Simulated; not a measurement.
# GeF4: properties at the relaxed cell

An exercise on one series of results from a longer session: the logs are not shown, and one member is left open.

Program: an electronic-structure code. Level of theory: DFT PBE+D3(BJ), scalar-relativistic, plane waves, PAW. These are calculated values, not measurements.

### The system as given

Symmetry: I-43m, No. 217, cubic system. Conventional cell: a = 5.579 Å, b = 5.579 Å, c = 5.579 Å, α = 90.00°, β = 90.00°, γ = 90.00°. Around Ge (site symmetry -43m) lie 4 F at 1.71 Å. F (site symmetry 3m) is surrounded by 1 Ge at 1.71 Å.

Structure file:

```xyz
5
Lattice="-2.7895 2.7895 2.7895 2.7895 -2.7895 2.7895 2.7895 2.7895 -2.7895" Properties=species:S:1:pos:R:3 pbc="T T T"
Ge    0.0000    0.0000    0.0000
F     0.9889    0.9889    0.9889
F    -1.8006    1.8006    1.8006
F     1.8006    1.8006   -1.8006
F     1.8006   -1.8006    1.8006
```

It is the result of an earlier relaxation at this level (volume 17.36 Å³/atom; gap on the mesh: 5.48 eV).

The first run:

File input.yaml:

```yaml
crystal:
  lattice:
    - [-2.7894993653, 2.7894993653, 2.7894993653]
    - [2.7894993653, -2.7894993653, 2.7894993653]
    - [2.7894993653, 2.7894993653, -2.7894993653]
  atoms:
    - { symbol: Ge, position: [0.0, 0.0, 0.0] }
    - { symbol: F, position: [0.3545248618, 0.3545248618, 0.3545248618] }
    - { symbol: F, position: [0.6454751382, 0.0, 0.0] }
    - { symbol: F, position: [0.0, 0.0, 0.6454751382] }
    - { symbol: F, position: [0.0, 0.6454751382, 0.0] }
basis:
  ecutwfc: 500
kpoints:
  mp_grid: { grid: [6, 6, 6] }
  band_path:
    path:
      - [[0.0, 0.0, 0.0], [0.5, -0.5, 0.5], [0.0, 0.0, 0.5], [0.0, 0.0, 0.0], [0.25, 0.25, 0.25], [0.5, -0.5, 0.5]]
      - [[0.25, 0.25, 0.25], [0.0, 0.0, 0.5]]
    npoints: 14
hamiltonian:
  xc: r2scan
scf:
  occupations: { method: gaussian, width: 0.02 }
output:
  forces: true
  stress: true
  eigenvalues: true
  populations: true
  dos: { projected: true, de: 0.02, nscf_kmesh: { grid: [9, 9, 9] } }
  bader: true
```

Among the steps run: The same geometry with r2SCAN; Band edges anywhere in the zone (r2SCAN); Eigenvalues a small step from each edge (r2SCAN); The same geometry with PBE+D3(BJ) with spin-orbit coupling; Band edges anywhere in the zone (PBE+D3(BJ) with spin-orbit coupling); Eigenvalues a small step from each edge (PBE+D3(BJ) with spin-orbit coupling); Level of theory: PBEsol.

One table of the session follows, with a row left open; its other results are not shown here.

```
                              level  gap (eV)  pressure (GPa)
                         PBE+D3(BJ)      5.48             0.0
                             r2SCAN      6.33            -3.6
PBE+D3(BJ) with spin-orbit coupling         ?               ?
                             PBEsol      5.43            -1.5
```

**Question.** Estimate the row for PBE+D3(BJ) with spin-orbit coupling.

**Answer.** gap (eV): 5.47; pressure (GPa): 0.0. In the column «gap (eV)» it lies between PBEsol (5.43) and PBE+D3(BJ) (5.48).

All at the geometry relaxed with the first.

Run times: 8 of the runs behind this (inputs of 5 atoms) needed 15 to 72 s of wall time each (median 53 s), on one thread (processor not recorded). Among them: PBE+D3(BJ) cell relaxation, 23 s; PBEsol single point, 56 s; PBE+D3(BJ) single point with spin-orbit coupling, 65 s; r2SCAN single point, 72 s. Each time covers all that its run computed. The program was a development build.
